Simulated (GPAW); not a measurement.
TiSe2:

```
CELL_PARAMETERS angstrom
3.53600 0.00000 0.00000
-1.76800 3.06227 0.00000
0.00000 0.00000 6.00400
ATOMIC_POSITIONS crystal
Se 0.66667 0.33333 0.74480
Se 0.33333 0.66667 0.25520
Ti 0.00000 0.00000 0.00000
```

* Program: GPAW 26.7.0
* Task: relaxation of cell and atoms
* Functional: OLYP
* Dispersion: D4
* Potentials or basis: PAW data sets generated in the run's folder for this functional
* Cutoff: 600 eV
* Basis: pw
* k mesh: 6 × 6 × 3
* Occupations: fermi-dirac, width 0.05 eV
* Spin: no spin polarisation

At the start: pressure -3.6 GPa; volume 21.67 Å³/atom.

Problem. How do energy, volume and symmetry change on relaxing?

Solution. Over 9 steps the energy falls by 14.5 meV/atom and the volume is 20.12 Å³/atom (-7.1 %); space group P-3m1 (No. 164, to 0.05 Å).

The path:
| step | energy change (eV) | largest force (eV/Å) | pressure (GPa) | volume (Å³) |
| --- | --- | --- | --- | --- |
| 1 | 0.0000 | 0.1482 | -3.62 | 65.01 |
| 2 | -0.0100 | 0.0604 | -3.00 | 64.56 |
| 3 | -0.0297 | 0.3118 | -0.07 | 62.48 |
| 4 | -0.0325 | 0.2885 | -0.01 | 62.28 |
| 5 | -0.0415 | 0.0245 | -0.11 | 61.13 |
| 6 | -0.0418 | 0.0266 | -0.16 | 61.17 |
| 7 | -0.0430 | 0.0302 | -0.33 | 61.19 |
| 8 | -0.0437 | 0.0252 | -0.37 | 60.92 |
| 9 | -0.0436 | 0.0106 | -0.23 | 60.37 |

Final structure:
```
Se Ti
1.0
     3.45135    0.00000   -0.00001
    -1.72567    2.98895    0.00001
    -0.00001    0.00001    5.85249
Se Ti
2 1
Direct
  0.66666 0.33334 0.73656
  0.33334 0.66666 0.26344
  0.00000 0.00000 0.00000
```

Caveat: the real-space grid changes only in steps as the cell moves.

Cost: the OLYP+D4 cell relaxation behind this (3 atoms in its input) took 2 min (wall time) on one thread of Intel Xeon Platinum 8488C (Sapphire Rapids). The host was shared with other jobs.
